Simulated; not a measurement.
The system is YTe.

```
Te Y
1.0
     0.00000    3.04000    3.04000
     3.04000    0.00000    3.04000
     3.04000    3.04000    0.00000
Te Y
1 1
Direct
  0.00000 0.00000 0.00000
  0.50000 0.50000 0.50000
```

| Item | Value |
| --- | --- |
| Program | unnamed code |
| Task | single point |
| Functional | PBE |
| Potentials or basis | built-in PAW |
| Cutoff | 420 eV (not typed: the program's choice for these potentials) |
| k mesh | 8 × 8 × 8 |
| Occupations | fermi-dirac, width 0.05 eV |
| Spin | no spin polarisation |

On this cell: pressure 3.0 GPa; largest force zero by symmetry; band gap on the k mesh none (metal or under the smearing width).

The same run follows on a disturbed copy (atoms moved at random, drawn with an rms of 0.05 Å):

```xyz
2
Lattice="0.0000 3.0400 3.0400 3.0400 0.0000 3.0400 3.0400 3.0400 0.0000" Properties=species:S:1:pos:R:3 pbc="T T T"
Te   -0.0598   -0.0058    0.0310
Y     3.0749    3.0449    3.0093
```

Problem. What does the disturbed cell give?

Solution. The energy (extrapolated to zero smearing) moves by +20.3 meV/atom; pressure 3.4 GPa; largest force 0.715 eV/Å; band gap on the k mesh none (metal or under the smearing width).

Forces in eV/Å, atoms in the order of the input:
```
Te   0.601  0.065 -0.382
Y   -0.601 -0.065  0.382
```

Stress tensor (GPa, compression positive):
```
 3.85 -0.02  0.14
-0.02  2.95  0.02
 0.14  0.02  3.33
```

Timing: of two timed runs behind this (PBE single point; inputs of 2 atoms), the shorter needed 1.5 s of wall time and the longer 13 s, on 2 threads of Arm Neoverse V2. Launch command: `dft run input.yaml --threads 2 --pin off --max-ram 5120MiB --backend cpu --events-out ev --progress --plain --runs-dir out`. The hosts were shared with other jobs. The program was a development build.
